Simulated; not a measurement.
## YTe: energy against volume and a worked fit

```cif
data_structure
_symmetry_space_group_name_H-M 'Fm-3m'
_symmetry_Int_Tables_number 225
_cell_length_a 6.0800
_cell_length_b 6.0800
_cell_length_c 6.0800
_cell_angle_alpha 90.000
_cell_angle_beta 90.000
_cell_angle_gamma 90.000
_cell_volume 224.76
loop_
_atom_site_label
_atom_site_type_symbol
_atom_site_symmetry_multiplicity
_atom_site_Wyckoff_symbol
_atom_site_fract_x
_atom_site_fract_y
_atom_site_fract_z
_atom_site_occupancy
Te1 Te 4 a 0.00000 0.00000 0.00000 1
Y1 Y 4 b 0.50000 0.00000 0.00000 1
```

The cell was scaled at fixed shape and fractions and run with an electronic-structure code, all-electron LAPW, scalar-relativistic; PBEsol, k mesh 8 × 8 × 8 on the cell of 2 atoms, fermi-dirac occupations of 0.05 eV, no spin polarisation, no spin-orbit coupling. Energies are those that the program minimises, any entropy of the smearing included. For a metal such a mesh isn't converged to the digits shown.

```csv
V (Å³/atom),energy over the lowest row (meV/atom)
26.4088,24.858
26.9707,10.793
27.5326,2.705
28.0945,0.000
28.6564,2.127
29.2182,?
29.7801,18.981
```

**Question.** Fit the third-order Birch-Murnaghan form, give V0, B0 and B′, and predict the energy left open.

**Answer.** With y = (V0/V)^(2/3), E = E0 + (9 V0 B0/16) [(y - 1)³ B′ + (y - 1)² (6 - 4y)]. Least squares through the rows shown give V0 = 28.1184 Å³/atom, E0 = -0.004 meV, B0 = 68.59 GPa (1 eV/Å³ = 160.218 GPa) and B′ = 4.32, with a largest miss of 0.004 meV. At V = 29.2182 the form with these constants gives 8.598 meV; the run gave 8.601 meV an atom.

Time and hardware: the PBEsol equation of state behind this (2 atoms in its input) took 55 s of wall time on one thread of AMD EPYC 7R13 (Zen 3). The host was shared, and the program was a development build.
